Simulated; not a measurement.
NbRu:

```xyz
2
Lattice="3.1840 0.0000 0.0000 0.0000 3.1840 0.0000 0.0000 0.0000 3.1840" Properties=species:S:1:pos:R:3 pbc="T T T"
Ru    1.5920    1.5920    1.5920
Nb    0.0000    0.0000    0.0000
```

* Program: an electronic-structure code
* Task: relaxation of cell and atoms
* Functional: PBE
* Dispersion: D4
* Potentials or basis: built-in PAW
* Cutoff: 420 eV (not typed: the program's choice for these potentials)
* k mesh: 8 × 8 × 8
* Occupations: fermi-dirac, width 0.05 eV
* Spin: no spin polarisation

At the start: volume 16.14 Å³/atom.

**Question.** Where does the relaxation end?

**Answer.** It ends after 4 steps and the volume is 15.72 Å³/atom (-2.6 %); space group Pm-3m (No. 221, to 0.05 Å).

Step by step:
```tsv
step	energy change (eV)	largest force (eV/Å)	volume (Å³)
1	0.0000	0.0000	32.28
2	-0.0161	0.0000	31.51
3	-0.0162	0.0000	31.44
4	-0.0160	0.0000	31.44
```

Final structure:
```
CELL_PARAMETERS angstrom
3.15623 0.00000 0.00000
0.00000 3.15623 0.00000
0.00000 0.00000 3.15623
ATOMIC_POSITIONS crystal
Ru 0.50000 0.50000 0.50000
Nb 0.00000 0.00000 0.00000
```

Caveat: the plane-wave basis is chosen anew once the cell has moved, so the energies of steps on either side of that aren't comparable; pairwise dispersion overbinds metals, which lowers pressure and volume.

Run time: the PBE+D4 cell relaxation behind this (2 atoms in its input) took 5.5 s of wall time on 2 threads of Arm Neoverse V1, with a peak memory of 0.31 GiB. Launch command: `dft run input.yaml --threads 2 --pin off --max-ram 5632MiB --backend cpu --events-out ev --progress --plain --runs-dir out`. The host was shared, and the program was a development build.
